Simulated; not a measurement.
**BaGaGeH under changes of volume**

One of the cells (21.108 Å³/atom); the others are scaled copies at fixed shape and fractional positions:

```
Ba Ge Ga H
1.0
     4.33440    0.00000    0.00000
    -2.16720    3.75370    0.00000
     0.00000    0.00000    5.18950
Ba Ge Ga H
1 1 1 1
Direct
  0.00000 0.00000 0.00000
  0.33333 0.66667 0.44370
  0.66667 0.33333 0.54320
  0.66667 0.33333 0.87300
```

| Property | Result |
| --- | --- |
| Program | unnamed code |
| Functional | PBE |
| Potentials or basis | built-in PAW |
| Cutoff | 420 eV (not typed: the program's choice for these potentials) |
| k mesh | 7 × 7 × 5 |
| Occupations | fermi-dirac, width 0.05 eV |
| Spin | no spin polarisation |

```csv
volume (Å³/atom),energy over the lowest point (meV/atom),pressure (GPa),gap on the mesh (eV),largest force (eV/Å)
19.842,?,?,?,?
20.264,15.28,3.7,0.71,0.277
20.686,7.23,2.5,0.61,0.227
21.108,2.24,1.4,0.53,0.182
21.531,0.00,0.4,0.46,0.140
21.953,0.21,-0.5,0.40,0.103
22.375,2.62,-1.3,0.34,0.073
```

Question: What does the run at 19.842 Å³/atom give?

Answer: Energy over the lowest point 26.75 meV/atom; pressure 5.1 GPa; gap on the mesh 0.74 eV; largest force 0.330 eV/Å.

Worked out: A Birch-Murnaghan fit of order 3 (a polynomial in V^(-2/3)) to the other rows has its minimum at 21.70 Å³/atom with B0 = V·E''(V) = 46 GPa and B' = 4.7 at fixed shape and positions, which overstates the stiffness. It gives 26.76 meV/atom at 19.842 Å³/atom, against the run's 26.75, and -dE/dV = 5.1 GPa, against 5.1. A parabola through the other rows of the gap, of slope -5.23 eV per unit of ln V there, extrapolates to 0.81 eV, against the run's 0.74.

Energies are extrapolated to zero smearing.

Caveats: odd divisions of the mesh miss points on the zone boundary, where band edges often lie, so the gap on the mesh can be too wide; spin-orbit coupling is left out, which moves the levels of the heavy elements.

A mesh can miss the band edges.

Run times: 7 timed runs behind this (PBE single point; inputs of 4 atoms) took 3.7 to 5.4 s of wall time each (median 4.2 s), on 2 threads of Arm Neoverse V1. Launch command: `dft run input.yaml --threads 2 --pin off --max-ram 5120MiB --backend cpu --events-out ev --progress --plain --runs-dir out`. The hosts were shared, and the program was a development build.
